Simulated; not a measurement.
ZrRu, DFT, PBE, all-electron LAPW, scalar-relativistic, on 1 thread of Intel(R) Xeon(R) Platinum 8488C (Sapphire Rapids) (shared host).

Command: `dft run input.yaml --threads 1 --pin off --max-ram 2048MiB --backend cpu --events-out ev --progress --plain --runs-dir out`

```yaml
crystal:
  lattice:
    - [3.0198176952, 0.0, 0.0]
    - [0.0, 3.0198176952, 0.0]
    - [0.0, 0.0, 3.0198176952]
  atoms:
    - { symbol: Zr, position: [0.5, 0.5, 0.5] }
    - { symbol: Ru, position: [0.0, 0.0, 0.0] }
kpoints:
  mp_grid: { grid: [11, 11, 11] }
  band_path:
    path:
      - [0.0, 0.0, 0.0]
      - [0.0, 0.5, 0.0]
      - [0.5, 0.5, 0.0]
      - [0.0, 0.0, 0.0]
      - [0.5, 0.5, 0.5]
      - [0.0, 0.5, 0.0]
      - [0.5, 0.5, 0.5]
      - [0.5, 0.5, 0.0]
    npoints: 6
scf:
  occupations: { method: fermi_dirac, width: 0.05 }
hamiltonian:
  xc: pbe
  pseudopotentials: { kind: all_electron, lapw: { basis_error: 0.001 } }
output:
  forces: true
  stress: true
  eigenvalues: true
  populations: true
```

(1) How large is the problem that the program sets up?

(2) About how long does it take?

Answers

(1) 56 irreducible k-points, 257 plane waves at Γ, 34 bands.

(2) 17 s of wall time for 10 SCF iterations. Times on shared machines scatter by tens of per cent.
